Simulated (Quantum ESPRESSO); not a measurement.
# SnPt under changes of volume

One of the cells (19.814 Å³/atom); the others are scaled copies at fixed shape and fractional positions:

```
Pt Sn
1.0
     4.10140    0.00000    0.00000
    -2.05070    3.55192    0.00000
     0.00000    0.00000    5.44050
Pt Sn
2 2
Direct
  0.00000 0.00000 0.50000
  0.00000 0.00000 0.00000
  0.66667 0.33333 0.75000
  0.33333 0.66667 0.25000
```

```yaml
Program: Quantum ESPRESSO 7.5
Functional: PBEsol
Potentials_or_basis: GBRV 1.5 PBEsol
Cutoff: 925 eV
Density_cutoff: 7401 eV
k_mesh: 8 × 8 × 5
Occupations: fermi-dirac, width 0.05 eV
Spin: no spin polarisation
```

```csv
volume (Å³/atom),energy over the lowest point (meV/atom),pressure (GPa)
18.625,49.82,12.5
19.022,23.64,8.2
19.418,7.44,4.4
19.814,0.00,1.1
20.210,?,?
20.607,7.59,-4.4
21.003,20.88,-6.7
```

Question: What does the run at 20.210 Å³/atom give?

Answer: Energy over the lowest point 0.36 meV/atom; pressure -1.8 GPa.

Worked out: A Birch-Murnaghan fit of order 3 (a polynomial in V^(-2/3)) to the other rows has its minimum at 19.99 Å³/atom with B0 = V·E''(V) = 150 GPa and B' = 5.2 at fixed shape and positions, which overstates the stiffness. It gives 0.35 meV/atom at 20.210 Å³/atom, against the run's 0.36, and -dE/dV = -1.6 GPa, against -1.8.

Energies are extrapolated to zero smearing.

Run times: 7 timed runs behind this (PBEsol single point; inputs of 4 atoms) took 33 to 49 s of wall time each (median 43 s), on 2 MPI ranks of AMD EPYC 9R45 (Zen 5). Launch command: `OMP_NUM_THREADS=1 mpirun -n 2 pw.x -nk 2 -in pw.in > pw.out`. The hosts were shared with other jobs.
